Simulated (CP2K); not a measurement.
V in CP2K: convergence with cutoff ry

The system is V.

```
V
1.0
     2.60429    0.00000    0.00000
    -1.30215    2.25538    0.00000
     0.00000    0.00000    4.72334
V
2
Direct
  0.34326 0.66913 0.25041
  0.67086 0.33512 0.75090
```

This isn't the form of V at room conditions, which is bcc.

The cell isn't the ideal one: atoms moved at random, drawn with an rms of 0.02 Å.

```yaml
Program: CP2K 2026.2
Task: single point
Functional: LDA
Potentials_or_basis: GTH_POTENTIALS V GTH-PADE-q13; DZVP-MOLOPT-SR-GTH basis
Density_cutoff: 1225 eV
k_mesh: 9 × 9 × 5
Occupations: fermi-dirac, width 0.0259 eV
Spin: collinear spin, ferromagnetic start
Starting_moments: "[2.0, 2.0] μB"
```

These are the settings of the first run; the series varies cutoff ry, with any setting tied to it.

Hardware: 1 thread of Arm Neoverse V1 (shared host).

Q: The values tried are 90 Ry, 140 Ry, 190 Ry, 250 Ry, 320 Ry, 380 Ry, 450 Ry, 560 Ry, 720 Ry, loosest first. From which on does the pressure stay within 0.1 GPa of the tightest run that finished?

A: From 250 Ry on.

```
cutoff ry  energy less the tightest run, at zero smearing (meV/atom)  pressure (GPa)  SCF cycles  CPU time (s)  peak memory (GiB)
    90 Ry                                                     -44.54               -          20           220               0.37
   140 Ry                                                       5.62          -12.27          18           230               0.38
   190 Ry                                                       2.56          -12.48          18           220               0.38
   250 Ry                                                      -0.01          -12.34          17           200               0.39
   320 Ry                                                      -0.01          -12.34          17           200                0.4
   380 Ry                                                       0.01          -12.34          17           220               0.41
   450 Ry                                                       0.00          -12.34          17           220               0.43
   560 Ry                                                       0.00          -12.34          17           220               0.45
   720 Ry                                                       0.00          -12.34          17           230               0.48
```

Against the tightest run, the energy stays within 1 meV/atom from 250 Ry on. The tightest run that finished is the yardstick and may itself not be fully converged.

Caveat, for the tightest run too: the basis of atomic orbitals isn't converged, which shifts pressures, moduli and gaps.
